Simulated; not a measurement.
# SrGaSiH: what symmetry allows forces and stress to be

```yaml
crystal:
  lattice:
    - [4.27257, -0.04879, -0.00117]
    - [-2.17854, 3.67577, 0.00117]
    - [-0.00140, 0.00080, 4.61956]
  atoms:
    - { symbol: Sr, position: [0.00388, 0.99612, 0.00673] }
    - { symbol: Ga, position: [0.67211, 0.32789, 0.55830] }
    - { symbol: Si, position: [0.31202, 0.68798, 0.43699] }
    - { symbol: H, position: [0.67865, 0.32135, 0.89488] }
```

All numbers below come from DFT PBE, scalar-relativistic, plane waves, PAW.

Plane waves to 420 eV, a k mesh through Γ of 12×12×8 on the computed 4-atom cell and Gaussian smearing (0.05 eV); no spin polarisation.

This distorted cell has space group Cm, with 2 operations.

Question: Without a calculation: in which directions can each atom feel a force?

Answer: A force must be left unchanged by every operation that keeps its atom in place, so it lies in the space that those operations leave fixed. Atoms that the group maps onto each other feel forces of one size.
| atom | site symmetry | operations at the site | equivalent to atom | allowed force (Cartesian) |
| --- | --- | --- | --- | --- |
| Sr1 | m | 2 | 1 | in the plane normal to (0.50, 0.87, 0.00) |
| Ga2 | m | 2 | 2 | in the plane normal to (0.50, 0.87, 0.00) |
| Si3 | m | 2 | 3 | in the plane normal to (0.50, 0.87, 0.00) |
| H4 | m | 2 | 4 | in the plane normal to (0.50, 0.87, 0.00) |

That leaves 8 independent force components of 12, tied by 2 conditions that the forces sum to zero, so 6 remain. A relaxation in this cell that keeps the symmetry moves the atoms in these directions alone.

Question: And the stress tensor?

Answer: It must be invariant under the point group, which leaves 4 independent components. Linear relations between components hold in this frame.

Question: Do the computed values obey this?

Answer: Yes. Forces (eV/Å):
```
Sr1 -0.211  0.122 -0.079
Ga2 -0.850  0.491 -1.324
Si3  1.291 -0.745 -0.028
H4  -0.230  0.133  1.431
```

Stress (GPa, compression positive, xx yy zz yz xz xy): 0.08 2.05 9.63 0.41 -0.71 1.70. The program imposes the same operations on density, forces and stress, so this confirms the analysis and is no independent test of the calculation.

Timing: the PBE single point behind this (4 atoms in its input) took 54 s (wall time) on one thread (processor not recorded). The command was `dft run input.yaml --threads 1 --pin off --max-ram 1331MiB --backend cpu --events-out ev --progress --plain --runs-dir out`. The program was a development build.
